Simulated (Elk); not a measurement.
## LuH₂: computed DOS

Space group Fm-3m (No. 225). a = 5.033 Å, b = 5.033 Å, c = 5.033 Å, α = 90.00°, β = 90.00°, γ = 90.00°
```tsv
atom	site	symmetry	x	y	z
Lu	4a	m-3m	0.0000	0.0000	0.0000
H	8c	-43m	0.2500	0.7500	0.7500
```

The runs use the primitive cell with vectors (0.000, 2.517, 2.517), (2.517, 0.000, 2.517), (2.517, 2.517, 0.000) Å, to which the k mesh refers.

The structure is cubic, space group Fm-3m (No. 225). Conventional cell: a = 5.033 Å, b = 5.033 Å, c = 5.033 Å, α = 90.00°, β = 90.00°, γ = 90.00°. Lu (site symmetry m-3m) has 8 H at 2.18 Å as nearest neighbours. H (site symmetry -43m) is surrounded by 4 Lu at 2.18 Å.

The cell comes from COD entry 9009021, which wasn't checked; take it as a given geometry.

Spin–orbit coupling is left out, though it moves levels of the heavy atoms by tenths of an eV or more.

These are results of Elk 11.2.3 with local patches, DFT, TB-mBJ exchange potential with LDA correlation, all-electron APW+lo, Dirac cores, scalar-relativistic bands, not measurements.

Sampling and basis: a Γ-centred 8×8×8 k mesh, Fermi–Dirac smearing of 0.0272 eV, R·Kmax = 8 on the mean sphere radius, lmax = 10, no spin polarisation; no run of a second program bears this one out, and levels, gaps and moments can depend on Elk's basis and start.

Which of the resolved shells contributes most within 0.3 eV of the Fermi level?

Lu d, with 34 % of all states there; H p follows with 2 %.

Where is the centre of the filled Lu f states between -15 eV and the top of the filled states?

-5.49 eV from the Fermi level.

Tabulate the density of states.

States per eV and cell, averaged over 0.4 eV, from -9.8 to 6.6 eV, with energies (bin centres) from the Fermi level; empty bins are left out. The partial columns, the largest 3 alone, are parts inside the muffin-tin spheres by angular momentum, or the part between the spheres (interstitial), summed over atoms of an element.
| E (eV) | total | Lu f | interstitial | Lu d |
| --- | --- | --- | --- | --- |
| -9.7 | 0.03 | 0.00 | 0.02 | 0.00 |
| -9.3 | 0.10 | 0.00 | 0.06 | 0.00 |
| -8.9 | 0.17 | 0.00 | 0.09 | 0.00 |
| -8.5 | 0.23 | 0.00 | 0.13 | 0.00 |
| -8.1 | 0.32 | 0.00 | 0.17 | 0.00 |
| -7.7 | 0.45 | 0.01 | 0.23 | 0.01 |
| -7.4 | 0.70 | 0.02 | 0.35 | 0.04 |
| -7.0 | 0.91 | 0.04 | 0.43 | 0.06 |
| -6.6 | 1.06 | 0.09 | 0.46 | 0.08 |
| -6.2 | 2.75 | 1.08 | 0.74 | 0.17 |
| -5.8 | 12.55 | 10.77 | 0.81 | 0.16 |
| -5.4 | 21.24 | 20.71 | 0.31 | 0.04 |
| -5.0 | 3.82 | 2.59 | 0.56 | 0.12 |
| -4.7 | 1.44 | 0.60 | 0.38 | 0.09 |
| -4.3 | 0.44 | 0.13 | 0.13 | 0.05 |
| -3.9 | 0.23 | 0.06 | 0.07 | 0.03 |
| -3.5 | 0.13 | 0.03 | 0.04 | 0.01 |
| -3.1 | 0.08 | 0.01 | 0.02 | 0.01 |
| -2.7 | 0.04 | 0.01 | 0.01 | 0.00 |
| -2.3 | 0.01 | 0.00 | 0.00 | 0.00 |
| -2.0 | 0.08 | 0.00 | 0.05 | 0.02 |
| -1.6 | 0.26 | 0.00 | 0.17 | 0.07 |
| -1.2 | 0.53 | 0.00 | 0.34 | 0.15 |
| -0.8 | 0.70 | 0.00 | 0.44 | 0.20 |
| -0.4 | 0.67 | 0.01 | 0.41 | 0.21 |
| 0.0 | 0.63 | 0.01 | 0.37 | 0.21 |
| 0.4 | 0.59 | 0.01 | 0.33 | 0.22 |
| 0.7 | 0.57 | 0.01 | 0.30 | 0.23 |
| 1.1 | 0.50 | 0.00 | 0.25 | 0.22 |
| 1.5 | 0.64 | 0.00 | 0.29 | 0.32 |
| 1.9 | 1.00 | 0.00 | 0.42 | 0.54 |
| 2.3 | 1.51 | 0.01 | 0.66 | 0.74 |
| 2.7 | 1.58 | 0.02 | 0.71 | 0.72 |
| 3.1 | 1.07 | 0.01 | 0.45 | 0.52 |
| 3.4 | 0.90 | 0.01 | 0.36 | 0.47 |
| 3.8 | 0.90 | 0.01 | 0.35 | 0.48 |
| 4.2 | 1.38 | 0.02 | 0.53 | 0.68 |
| 4.6 | 1.86 | 0.03 | 0.72 | 0.88 |
| 5.0 | 1.37 | 0.02 | 0.47 | 0.74 |
| 5.4 | 1.53 | 0.02 | 0.47 | 0.91 |
| 5.8 | 2.44 | 0.03 | 0.71 | 1.49 |
| 6.1 | 2.01 | 0.03 | 0.61 | 1.14 |
| 6.5 | 1.76 | 0.02 | 0.60 | 0.81 |

Timing: the Elk run behind this (3 atoms in its input) needed 4.7 min on one thread (processor not recorded).
